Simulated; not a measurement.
# Ca2NiN2 (I4/mmm): one cell under locks on the spin

Aim: hold or release the moments of Ca2NiN2 (I4/mmm) in several ways at one fixed cell, and compare the energies. Cell and atoms stay fixed.

Method: DFT PBE+U (U_eff = 7 eV on Ni d), plane waves, PAW.

### Step 1. The starting structure

It takes space group I4/mmm (No. 139, tetragonal). Conventional cell: a = 3.572 Å, b = 3.572 Å, c = 12.195 Å, α = 90.00°, β = 90.00°, γ = 90.00°. Around Ca (site symmetry 4mm) lie 5 N at 2.48 to 2.53 Å. Around Ni (site symmetry 4/mmm) lie 2 N at 1.75 Å. Around N (site symmetry 4mm) lie 1 Ni at 1.75 Å and 5 Ca at 2.48 to 2.53 Å.

As a file:

```
CELL_PARAMETERS angstrom
-1.78603 1.78603 6.09726
1.78603 -1.78603 6.09726
1.78603 1.78603 -6.09726
ATOMIC_POSITIONS crystal
Ca 0.34681 0.34681 0.00000
Ca 0.65319 0.65319 0.00000
Ni 0.00000 0.00000 0.00000
N 0.14331 0.14331 0.00000
N 0.85669 0.85669 0.00000
```

The runs: ferromagnetic start, free, symmetry kept, no search; ferromagnetic start, free, natural orbitals of the symmetric run filled by rank; total moment locked at zero, no site moments, 0.00 μB per cell; total moment locked, 2.00 μB per cell; ferromagnetic start, free, default search.

### Step 2. Ferromagnetic start, free, symmetry kept, no search

Contents of input.yaml:

```yaml
crystal:
  lattice:
    - [-1.78603019, 1.78603019, 6.09726063]
    - [1.78603019, -1.78603019, 6.09726063]
    - [1.78603019, 1.78603019, -6.09726063]
  atoms:
    - { symbol: Ca, position: [0.34681, 0.34681, 0.0] }
    - { symbol: Ca, position: [0.65319, 0.65319, 0.0] }
    - { symbol: Ni, position: [0.0, 0.0, 0.0], spin: 2.0 }
    - { symbol: "N", position: [0.14331, 0.14331, 0.0] }
    - { symbol: "N", position: [0.85669, 0.85669, 0.0] }
basis:
  ecutwfc: 420
  ecutrho_ratio: 4
kpoints:
  mp_grid: { grid: [7, 7, 7] }
hamiltonian:
  xc: pbe
  hubbard: { sites: [{ site: 2, l: d, u_eff: 7.0 }] }
scf:
  occupations: { method: gaussian, width: 0.05 }
  lower_state_search: "off"
  max_iter: 150
output:
  forces: true
  stress: true
  eigenvalues: true
  populations: true
  hubbard: { sites: [{ site: 2, l: d }] }
magnetization:
  spin_polarized: true
```

Run with:

```
dft run input.yaml --threads 4 --pin off --max-ram 6144MiB --backend cpu --events-out ev --progress --plain --runs-dir out
```

Log (excerpt; [...] marks lines left out):

```text
Warning: RAYON_NUM_THREADS=4 ignored (pool sized by the plan → 4); use --threads N
[...]
Ca: projections on atomic orbitals take those of the free atom [Ne] 3s2 3p6 4s2, of charge +0.00 (hamiltonian.pseudopotentials.projection_atoms); the dataset's partial waves leave at most 2.9e-7 of an orbital's norm unspanned inside its sphere
Ni: projections on atomic orbitals take those of the free atom [Ne] 3s2 3p6 3d8 4s2, of charge +0.00 (hamiltonian.pseudopotentials.projection_atoms); the dataset's partial waves leave at most 1.6e-6 of an orbital's norm unspanned inside its sphere
[...]
Occupation matrices written to <dir>
--- Löwdin populations: 5 sites ---
  site symbol       q [e]    m [muB]
     0     Ca      8.4401     0.0029
     1     Ca      8.4401     0.0029
     2     Ni     17.4286     1.2216
     3      N      6.4518     0.3691
     4      N      6.4518     0.3691
  spilling = 0.016408 (of n_electrons = 48.000000)
--- Occupation matrices: 1 shell (run DFT+U table (all-electron-ortho-atomic); ε = 1.77e-3) ---
  Ni2 d_3D: site group D4h (4/mmm)
  Ni2 d_3D up     Tr n = 4.8701  λ = 0.894 0.992 0.995 0.995 0.995  [z2 1.00 A1g(1.00) | xy 1.00 B2g(1.00) | 3× xz 0.33 Eg(0.67)]
  Ni2 d_3D dn     Tr n = 3.6067  λ = 0.380 0.380 0.870 0.986 0.991  [2× xz 0.50 Eg(1.00) | z2 1.00 A1g(1.00) | xy 1.00 B2g(1.00) | x2-y2 1.00 B1g(1.00)]
  Tr n, λ and their labels are of the run-group-symmetrised matrices; stabiliser: 16 of 32 elements of G0×{1,Θ} (closed), max defect 3.1e-15 at τ = 3.8e-4
```

It took 4.9 s on 4 threads of Arm Neoverse V1, shared host; peak memory 0.54 GiB.

End state: a gap on the mesh of 0.76 eV, pressure 2.4 GPa, moments in spheres Ni 1.22; N 0.20 μB, largest force component 0.97 eV/Å, 16 symmetry operations imposed.

How the shells are filled (orbitals counted by the eigenvalues of the occupation matrices):

| shell | channel | electrons | over 0.8 | 0.2 to 0.8 | under 0.2 |
| --- | --- | --- | --- | --- | --- |
| Ni 3d (atom 3) | up | 4.87 | 5 | 0 | 0 |
| Ni 3d (atom 3) | down | 3.61 | 3 | 2 | 0 |

### Step 3. Ferromagnetic start, free, natural orbitals of the symmetric run filled by rank

Changes to input.yaml since step 2:

```diff
@@ -18,3 +18,21 @@
   xc: pbe
-  hubbard: { sites: [{ site: 2, l: d, u_eff: 7.0 }] }
+  hubbard:
+    sites:
+      - { site: 2, l: d, u_eff: 7.0, starting_ns: [{ spin: up, occupation_matrix: s2up }, { spin: down, occupation_matrix: s2down }] }
+    occupation_matrices:
+      s2up:
+        matrix:
+          - [0.97, 0.0, 0.0, 0.0, 0.0]
+          - [0.0, 0.97, 0.0, 0.0, 0.0]
+          - [0.0, 0.0, 0.97, 0.0, 0.0]
+          - [0.0, 0.0, 0.0, 0.97, 0.0]
+          - [0.0, 0.0, 0.0, 0.0, 0.97]
+      s2down:
+        matrix:
+          - [0.97, 0.0, 0.0, 0.0, 0.0]
+          - [0.0, 0.02, 0.0, 0.0, 0.0]
+          - [0.0, 0.0, 0.02, 0.0, 0.0]
+          - [0.0, 0.0, 0.0, 0.97, 0.0]
+          - [0.0, 0.0, 0.0, 0.0, 0.97]
+    ns_hold: { iters: 10 }
 scf:
@@ -29,2 +47,6 @@
   hubbard: { sites: [{ site: 2, l: d }] }
+  write_density: true
+  write_potential: true
+  elf: true
+  volumetric_format: npy
 magnetization:
```

The typed matrices put 0.97 on the chosen orbitals and 0.02 on the others, and are held for 10 cycles.

Run with:

```
dft run input.yaml --threads 4 --pin off --max-ram 6144MiB --backend cpu --events-out ev --progress --plain --runs-dir out
```

Log:

```text
Warning: RAYON_NUM_THREADS=4 ignored (pool sized by the plan → 4); use --threads N
basis.fft_grid_basis auto: the FFT boxes are laid along the combinations [[1, -1, 0], [0, 1, 0], [1, 0, 1]] of the cell's own vectors, 5.052, 6.600 and 3.572 Å long. The dense box has 36×45×24 points. Along the cell's own vectors, as sized, it would have 45×45×45, 2.34 times as many. Of the 16 symmetry operations that the crystal satisfies within crystal.symmetry.tolerance (time reversal apart; of a slab, those that keep its plane) the dense box along the cell's own vectors carries 16, and the one as laid loses 14 of those. basis.fft_grid_basis: typed keeps the cell's own vectors: state it where this run's energies or levels are differenced outside the engine with another run's, or held beside a run that keeps those vectors. Those combinations have planes normal to reciprocal vector 3, as the cell's own vectors have. Each planar average written beside output.write_density, output.write_potential has a row for each plane of the box: 24. The volumetric files lie along those combinations, not along the cell's own vectors: a cube or XSF file states them, and fields.json those of NumPy files.
Ca: projections on atomic orbitals take those of the free atom [Ne] 3s2 3p6 4s2, of charge +0.00 (hamiltonian.pseudopotentials.projection_atoms); the dataset's partial waves leave at most 2.9e-7 of an orbital's norm unspanned inside its sphere
Ni: projections on atomic orbitals take those of the free atom [Ne] 3s2 3p6 3d8 4s2, of charge +0.00 (hamiltonian.pseudopotentials.projection_atoms); the dataset's partial waves leave at most 1.6e-6 of an orbital's norm unspanned inside its sphere
N: projections on atomic orbitals take those of the free atom [He] 2s2 2p3, of charge +0.00 (hamiltonian.pseudopotentials.projection_atoms); the dataset's partial waves leave at most 9.3e-9 of an orbital's norm unspanned inside its sphere
Engine: dft, aarch64-unknown-linux-gnu
Pseudopotentials: kind: paw
Pseudopotential: Ca, paw, valence charge 10, recommended cutoff 420 eV (normal), Ca.paw
Pseudopotential: Ni, paw, valence charge 18, recommended cutoff 420 eV (normal), Ni.paw
Pseudopotential: N, paw, valence charge 5, recommended cutoff 420 eV (normal), N.paw
Functional definition: PBE
  parameter kappa = 0.804
  parameter beta = 0.06672455060314922
  exchange = pbe_x(kappa = kappa, mu = beta*pi^2/3)
  correlation = pbe_c(beta = beta)
Crystal: 5 atoms, lattice volume = 77.799 Å³
Basis set: ecut = 420 eV, 1501 PW (Γ), FFT grids on a1−a2, a2, a1+a3, exchange–correlation on 72×90×48 points (8 copies of the dense FFT grid, shifted against one another)
Bands: 30, of which v1, the nominal top of the filled ones, is band 24 counted from 1 (23 counted from 0)
Symmetry: 16 space group operations
Space group: I4/mmm (ITA 139), of the structure as read, at distance tolerance 4.3e-5 Å
Magnetic group: BNS 139.531 (UNI 1191), of the structure as read, at distance tolerance 4.3e-5 Å
k-points: 40 of 343
Non-local potential: Ca, projectors of the file, l = 0: 3, l = 1: 2, l = 2: 2
Non-local potential: Ni, projectors of the file, l = 0: 3, l = 1: 2, l = 2: 3, l = 3: 1
Non-local potential: N, projectors of the file, l = 0: 2, l = 1: 2, l = 2: 1
PAW form: soft (Blöchl's): semilocal exchange-correlation on the pseudo side does not see the compensation charge
PAW one-centre angular grid: Ca, 110 points (default); XC on 64 Gauss nodes
PAW one-centre angular grid: Ni, 590 points (default); XC on 64 Gauss nodes
PAW one-centre angular grid: N, 110 points (default); XC on 64 Gauss nodes
Initial density: superposition of atomic densities (chi_scale 0.1, normalization cell, long waves kept (reshape's long-wave potential 0.05 eV rms))
Starting moments: Σ|m| = 2 μB on 1 of 5 sites
Initial wavefunctions: pseudopotential atomic-orbital guess
Functional: x = pbe(κ = 0.804, μ = 0.2195149727645171), c = pbe(β = 0.06672455060314922)
SCF iter   1: F=—  HF=-10243.530455 eV  |F-HF|=—  |Δ(HF+E_count)|=         —  Δρ=8.43e-2 (↑4.58e-2 ↓8.43e-2)  dr2=1.25e1  dr2_m=7.10e-1  M=2.000 μB ∫|m|=2.131 μB  β_m=1.00  ethr=3.10e-3  ⟨swp⟩=8.9  Hψ=12428  notcnv=0
preconditioner: auto → Resta (q_TF=auto, 2.517 Å⁻¹)  ε∞=4.1  [insulator: Δε(μ)=1.053 eV  Ē_g=14.256 eV  σ=0.050 eV  W_gap=1.00  n_scr=24 (ndim 8)  ℏωp=25.3 eV  f_vac=0.000  D(μ)=0.00/eV (n_scr^D=0)  ε∞_Penn≈4.1]
spin=Collinear: Resta preconditioning applied to the charge; magnetization (m = ρ↑ − ρ↓) channel mixes plain (no charge-response kernel on spin).
SCF iter   2: F=—  HF=-10241.501832 eV  |F-HF|=—  |Δ(HF+E_count)|=    2.03e0  Δρ=3.04e-2 (↑3.04e-2 ↓2.97e-2)  dr2=2.40e0  dr2_m=3.51e-2  M=2.000 μB ∫|m|=2.128 μB  β_m=0.30  ethr=3.10e-3  ⟨swp⟩=3.8  Hψ=5763  notcnv=0  defer=125
SCF iter   3: F=—  HF=-10241.186300 eV  |F-HF|=—  |Δ(HF+E_count)|=   3.16e-1  Δρ=1.92e-2 (↑1.92e-2 ↓1.81e-2)  dr2=7.84e-1  dr2_m=3.89e-2  M=2.000 μB ∫|m|=2.129 μB  β_m=0.30  ethr=3.10e-3  ⟨swp⟩=2.9  Hψ=4161  notcnv=0  defer=124
SCF iter   4: F=—  HF=-10241.144878 eV  |F-HF|=—  |Δ(HF+E_count)|=   4.14e-2  Δρ=1.36e-2 (↑8.16e-3 ↓1.36e-2)  dr2=1.18e-1  dr2_m=6.67e-2  M=2.000 μB ∫|m|=2.129 μB  β_m=0.30  ethr=1.63e-3  ⟨swp⟩=3.6  Hψ=4543  notcnv=0  defer=124
SCF iter   5: F=—  HF=-10241.207392 eV  |F-HF|=—  |Δ(HF+E_count)|=   6.25e-2  Δρ=9.05e-3 (↑9.05e-3 ↓2.03e-3)  dr2=8.46e-2  dr2_m=1.44e-2  M=2.000 μB ∫|m|=2.136 μB  β_m=1.00  ethr=2.47e-4  ⟨swp⟩=3.0  Hψ=4138  notcnv=0  defer=129
SCF iter   6: F=—  HF=-10241.232941 eV  |F-HF|=—  |Δ(HF+E_count)|=   2.55e-2  Δρ=3.83e-3 (↑2.23e-3 ↓3.83e-3)  dr2=1.12e-2  dr2_m=4.64e-3  M=2.000 μB ∫|m|=2.150 μB  β_m=0.30  ethr=1.76e-4  ⟨swp⟩=2.7  Hψ=3680  notcnv=0  defer=129
SCF iter   7: F=—  HF=-10241.245887 eV  |F-HF|=—  |Δ(HF+E_count)|=   1.29e-2  Δρ=2.24e-3 (↑2.24e-3 ↓8.00e-4)  dr2=5.12e-3  dr2_m=8.07e-4  M=2.000 μB ∫|m|=2.151 μB  β_m=1.00  ethr=2.34e-5  ⟨swp⟩=2.1  Hψ=3947  notcnv=0  defer=129
SCF iter   8: F=—  HF=-10241.253163 eV  |F-HF|=—  |Δ(HF+E_count)|=   7.28e-3  Δρ=1.51e-3 (↑5.10e-4 ↓1.51e-3)  dr2=1.78e-3  dr2_m=4.92e-4  M=2.000 μB ∫|m|=2.156 μB  β_m=0.30  ethr=1.07e-5  ⟨swp⟩=2.0  Hψ=3458  notcnv=0  defer=129
SCF iter   9: F=—  HF=-10241.256208 eV  |F-HF|=—  |Δ(HF+E_count)|=   3.04e-3  Δρ=4.89e-4 (↑4.89e-4 ↓3.05e-4)  dr2=6.54e-5  dr2_m=9.90e-5  M=2.000 μB ∫|m|=2.157 μB  β_m=1.00  ethr=3.70e-6  ⟨swp⟩=2.1  Hψ=3260  notcnv=0  defer=129
SCF iter  10: F=—  HF=-10241.257805 eV  |F-HF|=—  |Δ(HF+E_count)|=   1.60e-3  Δρ=1.76e-4 (↑1.76e-4 ↓1.40e-4)  dr2=1.22e-5  dr2_m=1.34e-5  M=2.000 μB ∫|m|=2.158 μB  β_m=0.30  ethr=1.36e-7  ⟨swp⟩=2.0  Hψ=4225  notcnv=0  defer=129
[... 2 lines left out ...]
spin-set hold released at iteration 11 (site moments contracting): the magnetisation degrees of freedom join the quasi-Newton model from the next iteration; the mixer history was flushed
[... 1 line left out ...]
SCF iter  13: F=—  HF=-10241.566439 eV  |F-HF|=—  |Δ(HF+E_count)|=   1.23e-1  Δρ=7.89e-3 (↑2.43e-3 ↓7.89e-3)  dr2=3.87e-2  dr2_m=1.80e-2  M=2.000 μB ∫|m|=2.162 μB  β_m=0.49  ethr=2.75e-9  ⟨swp⟩=4.1  Hψ=8524  notcnv=0  defer=129
SCF iter  14: F=—  HF=-10241.785449 eV  |F-HF|=—  |Δ(HF+E_count)|=   2.19e-1  Δρ=1.21e-2 (↑1.74e-3 ↓1.21e-2)  dr2=9.76e-2  dr2_m=3.23e-2  M=2.000 μB ∫|m|=2.178 μB  β_m=0.82  ethr=2.75e-9  ⟨swp⟩=5.0  Hψ=9397  notcnv=0  defer=129
SCF iter  15: F=—  HF=-10241.832526 eV  |F-HF|=—  |Δ(HF+E_count)|=   4.71e-2  Δρ=1.34e-2 (↑7.76e-3 ↓1.34e-2)  dr2=2.54e-1  dr2_m=6.60e-3  M=2.000 μB ∫|m|=2.201 μB  β_m=0.65  ethr=2.75e-9  ⟨swp⟩=6.0  Hψ=11877  notcnv=0  defer=126
SCF iter  16: F=—  HF=-10241.811583 eV  |F-HF|=—  |Δ(HF+E_count)|=   2.09e-2  Δρ=6.78e-3 (↑3.72e-3 ↓6.78e-3)  dr2=6.12e-2  dr2_m=1.94e-3  M=2.000 μB ∫|m|=2.202 μB  β_m=0.82  ethr=2.75e-9  ⟨swp⟩=4.3  Hψ=8893  notcnv=0  defer=126
SCF iter  17: F=—  HF=-10241.804655 eV  |F-HF|=—  |Δ(HF+E_count)|=   6.93e-3  Δρ=1.09e-3 (↑6.73e-4 ↓1.09e-3)  dr2=2.01e-3  dr2_m=6.05e-5  M=2.000 μB ∫|m|=2.203 μB  β_m=0.79  ethr=2.75e-9  ⟨swp⟩=4.3  Hψ=7481  notcnv=0  defer=126
SCF iter  18: F=—  HF=-10241.804431 eV  |F-HF|=—  |Δ(HF+E_count)|=   2.24e-4  Δρ=1.29e-4 (↑4.70e-5 ↓1.29e-4)  dr2=1.98e-5  dr2_m=3.56e-6  M=2.000 μB ∫|m|=2.204 μB  β_m=0.79  ethr=2.75e-9  ⟨swp⟩=3.4  Hψ=6372  notcnv=0  defer=126
SCF iter  19: F=—  HF=-10241.804431 eV  |F-HF|=—  |Δ(HF+E_count)|=   3.67e-7  Δρ=3.53e-5 (↑3.04e-5 ↓3.53e-5)  dr2=2.28e-6  dr2_m=3.73e-7  M=2.000 μB ∫|m|=2.204 μB  β_m=0.89  ethr=2.75e-9  ⟨swp⟩=2.3  Hψ=4064  notcnv=0  defer=126
SCF iter  20: F=—  HF=-10241.804432 eV  |F-HF|=—  |Δ(HF+E_count)|=   5.97e-7  Δρ=1.76e-5 (↑6.36e-6 ↓1.76e-5)  dr2=3.99e-7  dr2_m=3.99e-8  M=2.000 μB ∫|m|=2.204 μB  β_m=0.89  ethr=2.75e-9  ⟨swp⟩=2.0  Hψ=3690  notcnv=0  defer=126
SCF iter  21: F=—  HF=-10241.804432 eV  |F-HF|=—  |Δ(HF+E_count)|=   1.69e-8  Δρ=9.14e-6 (↑3.56e-6 ↓9.14e-6)  dr2=1.04e-7  dr2_m=6.14e-9  M=2.000 μB ∫|m|=2.204 μB  β_m=0.95  ethr=8.31e-10  ⟨swp⟩=2.2  Hψ=3364  notcnv=0  defer=126
SCF iter  22: F=-10241.804432 eV  HF=-10241.804432 eV  |F-HF|=4.95e-9  |Δ(HF+E_count)|=   6.23e-9  Δρ=2.73e-6 (↑4.95e-7 ↓2.73e-6)  dr2=7.45e-9  dr2_m=1.02e-9  M=2.000 μB ∫|m|=2.204 μB  ethr=2.08e-10  ⟨swp⟩=14.6  Hψ=16713  notcnv=0
SCF 1 converged in 22 iterations: F = -10241.804432 eV  dr2 = 7.45e-9
SCF converged after 22 iterations
Magnetization: 2.0000 μB (25.0000 up, 23.0000 down)
Absolute magnetization: 2.2036 μB (∫|ρ↑−ρ↓|, with the PAW one-centre terms)
Spin contamination: 0.0110 ħ² per cell (⟨S²⟩ above its minimum at these occupations)
Per-site moments (μB) at R_I (Å): [(0.02360924828511406, 1.0236538440191254), (0.02360924828511391, 1.0236538440191243), (1.2230822836928257, 0.7208836972303726), (0.19967041199670318, 0.7208836972303726), (0.19967041199670335, 0.7208836972303732)]
Free energy (F): -10241.804432 eV
Harris-Foulkes:  -10241.804432 eV  (|F-HF|=4.95e-9)
Internal energy: -10241.804432 eV  (E = F + TS)
E sigma→0 (E₀):  -10241.804432 eV
Fermi energy:    9.352534 eV
--- Per-component energies (eV) ---
  E_band       = -685.574542
  E_kinetic    = 1095.463419
  E_local      = -6695.092820  (includes V_loc(G=0)·N_el)
  E_nonlocal   = 850.553449
  E_hartree    = 2687.758284
  E_xc         = -480.552934
  E_vxc        = -605.798197  (∫ρ·V_xc dr)
  E_hubbard    = 2.537734  (on-site DFT+U / exact-exchange correction)
  E_vhub       = -24.593258  (the Hubbard potential's part of the band-sum identity)
  E_paw        = -3595.220147  (= ΣΔE_a)
  E_vpaw       = -681.618086  (= ΣTr[D̂ρ^β])
  E_aug_tail   = 0.000699  (compensation charges beyond the density's cutoff)
  E_ewald      = -4107.252116
  E_smearing   = -0.000000  (= −TS)
  E_closure    = 0.000000  (closes the sum)
  Σ components = -10241.804432   (vs F -10241.804432, Δ=0.00e0)
--- Specified on-site occupations, and those of the state reported ---
  electrons in the specified blocks: 7.8000 specified, 8.4768 found
  site 2 (l=d) ↓: largest change of an orbital's occupation 0.3597; electrons 2.9500 specified, 3.6067 found; spectral distance 0.5191
  site 2 (l=d) ↑: largest change of an orbital's occupation 0.0761; electrons 4.8500 specified, 4.8701 found; spectral distance 0.0901
--- Forces (eV/Å), atoms counted from 1 ---
  atom   1  Ca     0.00000000    -0.00000000    -0.25312649
  atom   2  Ca    -0.00000000     0.00000000     0.25312649
  atom   3  Ni    -0.00000000    -0.00000000     0.00000000
  atom   4  N      0.00000000     0.00000000     0.96814389
  atom   5  N     -0.00000000     0.00000000    -0.96814389
  max |Σ_I F_I| component: 1.11e-16 eV/Å
--- Stress (GPa, compression-positive) ---
        0.086954      -0.000000       0.000000
       -0.000000       0.086954      -0.000000
        0.000000      -0.000000       7.011482
  P = ⅓ Tr σ = 2.3951 GPa (23.951 kbar)
--- Band table (eV; the first three rows and the last of 80) ---
  k-point 0 ↑: bands = ["-95.4510", "-56.7873", "-55.3204", "-55.3204", "-30.5477", "-30.4924", "-11.8508", "-11.5649", "-11.5077", "-11.5077", "-11.4086", "-11.4086", "-4.8696", "-3.7681", "1.9545", "1.9545", "2.6689", "3.2940", "3.7055", "5.4386", "7.4269", "8.0007", "8.0007", "8.7325", "8.7325", "10.9645", "11.3950", "12.6615", "13.9136", "14.1478"]
  k-point 1 ↑: bands = ["-95.4510", "-56.7873", "-55.3206", "-55.3206", "-30.5362", "-30.4908", "-11.8365", "-11.6433", "-11.5499", "-11.4848", "-11.4725", "-11.4395", "-4.6874", "-3.6165", "1.8890", "1.9178", "2.7693", "3.3749", "3.6487", "5.6573", "7.0997", "7.3440", "7.6772", "8.1081", "8.3057", "11.0839", "12.4115", "13.3496", "13.7877", "14.2216"]
  k-point 2 ↑: bands = ["-95.4510", "-56.7873", "-55.3210", "-55.3209", "-30.5110", "-30.4869", "-11.8117", "-11.6934", "-11.6443", "-11.5952", "-11.5086", "-11.4848", "-4.4824", "-3.4807", "1.7871", "1.8438", "3.0071", "3.5075", "3.5956", "6.0992", "6.5582", "7.1563", "7.2284", "7.8088", "7.8462", "11.1572", "12.9163", "13.1064", "13.4929", "14.5321"]
  k-point 39 ↓: bands = ["-93.7965", "-54.6696", "-53.9751", "-53.9749", "-30.5119", "-30.4725", "-11.7560", "-11.6676", "-11.4966", "-11.4680", "-11.4216", "-11.3704", "-4.2199", "-3.4875", "3.7579", "4.1592", "4.5958", "5.3979", "6.5901", "6.9510", "7.0090", "7.9004", "8.1915", "10.5922", "10.7689", "12.0290", "12.4196", "13.2929", "13.3264", "13.7857"]
Occupation matrices written to <dir>
--- Löwdin populations: 5 sites ---
  site symbol       q [e]    m [muB]
     0     Ca      8.4401     0.0029
     1     Ca      8.4401     0.0029
     2     Ni     17.4286     1.2216
     3      N      6.4518     0.3691
     4      N      6.4518     0.3691
  spilling = 0.016408 (of n_electrons = 48.000000)
--- Occupation matrices: 1 shell (run DFT+U table (all-electron-ortho-atomic); ε = 2.21e-3) ---
  Ni2 d_3D: site group D4h (4/mmm)
  Ni2 d_3D up     Tr n = 4.8701  λ = 0.894 0.992 0.995 0.995 0.995  [z2 1.00 A1g(1.00) | xy 1.00 B2g(1.00) | 3× xz 0.33 Eg(0.67)]
  Ni2 d_3D dn     Tr n = 3.6067  λ = 0.380 0.380 0.870 0.986 0.991  [2× xz 0.50 Eg(1.00) | z2 1.00 A1g(1.00) | xy 1.00 B2g(1.00) | x2-y2 1.00 B1g(1.00)]
  specified occupation → Ni2 d_3D up: matrix, ‖Δ‖_F = 0.0901, Tr Δ = -0.0201, displaced = 0.0862, d_λ = 0.0901; orbital distance = 0.0000
  specified occupation → Ni2 d_3D dn: matrix, ‖Δ‖_F = 0.5191, Tr Δ = -0.6567, displaced = 0.4284, d_λ = 0.5191; orbital distance = 0.0000
  Tr n, λ and their labels are of the run-group-symmetrised matrices; stabiliser: 16 of 32 elements of G0×{1,Θ} (closed), max defect 3.1e-15 at τ = 4.7e-4
```

Run time: 10 s. Hardware: 4 threads of Arm Neoverse V1, shared host; peak memory 0.55 GiB.

End state: a gap on the mesh of 0.76 eV, pressure 2.4 GPa, moments in spheres Ni 1.22; N 0.20 μB, largest force component 0.97 eV/Å, 16 symmetry operations imposed.

How the shells are filled (orbitals counted by the eigenvalues of the occupation matrices):

| shell | channel | electrons | over 0.8 | 0.2 to 0.8 | under 0.2 |
| --- | --- | --- | --- | --- | --- |
| Ni 3d (atom 3) | up | 4.87 | 5 | 0 | 0 |
| Ni 3d (atom 3) | down | 3.61 | 3 | 2 | 0 |

The maps below are laid out on this run's own conventional cell (a, b, c = 3.572, 3.572, 12.195 Å).

Density in a lattice plane of the grid's cell (edges 3.57 and 12.19 Å, at 0.000 of the third edge), which holds Ca and Ni and N.

Ten even steps from ' ' (0.03 e/Å³) to '@' (60.44 e/Å³):
```
                
                
                
                
                
                
..              
                
                
                
                
                
..              
                
                
                
                
                
                
@@::          ::
```
Columns run along the first of these edges and rows up along the second, over one cell in 8 and 20 even steps from the bottom left corner. Atoms in the plane (fractional): Ca at (0.00, 0.35), Ca at (0.00, 0.65), Ni at (0.00, 0.00), N at (0.00, 0.14), N at (0.00, 0.86).

ELF in the same plane.

Ten even steps from ' ' (0.02) to '@' (0.86):
```
--....::..::..::
%%@@##--  --##@@
  %%%%--  --%%%%
@@@@##::  ::##@@
....          ..
@@@@--      --@@
%%@@**      **@@
@@%%::      ::%%
        ..      
      ......    
        ..      
@@%%::      ::%%
%%@@**      **@@
@@@@--      --@@
....          ..
@@@@##::  ::##@@
  %%%%--  --%%%%
%%@@##--  --##@@
--::..::..::....
%%==::::..::::==
```
Columns run along the first of these edges and rows up along the second, over one cell in 8 and 20 even steps from the bottom left corner. Atoms in the plane (fractional): Ca at (0.00, 0.35), Ca at (0.00, 0.65), Ni at (0.00, 0.00), N at (0.00, 0.14), N at (0.00, 0.86).

Both are smooth fields of the valence electrons: close to the nuclei they are not physical.

Spin density (up less down) in a lattice plane of the grid's cell (edges 3.57 and 12.19 Å, at 0.000 of the third edge), which holds Ca and Ni and N.

Ten even steps from ' ' (-0.01 e/Å³) to '@' (5.48 e/Å³):
```
                
                
                
                
                
                
                
                
                
                
                
                
                
                
                
                
                
                
                
@@              
```
Columns run along the first of these edges and rows up along the second, over one cell in 8 and 20 even steps from the bottom left corner. Atoms in the plane (fractional): Ca at (0.00, 0.35), Ca at (0.00, 0.65), Ni at (0.00, 0.00), N at (0.00, 0.14), N at (0.00, 0.86).

Maxima of ELF outside the ion cores: 0.85 in the shell around N, 0.7 Å from N; 0.85 beside N, off the lines to its neighbours, 0.7 Å from N.

(Continued in part 2 of 3.)
